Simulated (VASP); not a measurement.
LaRu2:

```
La Ru
1.0
     0.00000    3.85500    3.85500
     3.85500    0.00000    3.85500
     3.85500    3.85500    0.00000
La Ru
2 4
Direct
  0.75000 0.75000 0.75000
  0.50000 0.50000 0.50000
  0.12500 0.62500 0.12500
  0.12500 0.12500 0.62500
  0.62500 0.12500 0.12500
  0.12500 0.12500 0.12500
```

| Quantity | Value |
| --- | --- |
| Program | VASP 6.6.1 |
| Task | relaxation of cell and atoms |
| Functional | PBE |
| Dispersion | D4 |
| Potentials or basis | VASP PAW PBE potentials, release 64 (La, Ru_pv) |
| Cutoff | 600 eV |
| k mesh | 6 × 6 × 6 |
| Occupations | fermi-dirac, width 0.05 eV |
| Spin | no spin polarisation |

At the start: pressure -3.4 GPa; volume 19.10 Å³/atom.

Where does the relaxation end?

Over 3 steps the energy falls by 4.9 meV/atom and the volume is 18.65 Å³/atom (-2.3 %); space group Fd-3m (No. 227, to 0.05 Å).

The path:
| step | energy change (eV) | largest force (eV/Å) | pressure (GPa) | volume (Å³) |
| --- | --- | --- | --- | --- |
| 1 | 0.0000 | 0.0000 | -3.45 | 114.58 |
| 2 | 0.0438 | 0.0000 | 6.06 | 107.89 |
| 3 | -0.0295 | 0.0000 | -0.04 | 111.92 |

Final structure:
```cif
data_structure
_symmetry_space_group_name_H-M 'P 1'
_symmetry_Int_Tables_number 1
_cell_length_a 5.4094
_cell_length_b 5.4094
_cell_length_c 5.4094
_cell_angle_alpha 60.000
_cell_angle_beta 60.000
_cell_angle_gamma 60.000
_cell_volume 111.92
loop_
_atom_site_label
_atom_site_type_symbol
_atom_site_fract_x
_atom_site_fract_y
_atom_site_fract_z
_atom_site_occupancy
La1 La 0.75000 0.75000 0.75000 1
La2 La 0.50000 0.50000 0.50000 1
Ru1 Ru 0.12500 0.62500 0.12500 1
Ru2 Ru 0.12500 0.12500 0.62500 1
Ru3 Ru 0.62500 0.12500 0.12500 1
Ru4 Ru 0.12500 0.12500 0.12500 1
```

Caveat: pairwise dispersion overbinds metals, which lowers pressure and volume.

The PBE+D4 cell relaxation behind this (6 atoms in its input) took 5 min on one MPI rank of AMD EPYC 9R45 (Zen 5). Command: `mpirun -np 1 vasp_std > vasp.out`. The host was shared with other jobs, which can slow a run.
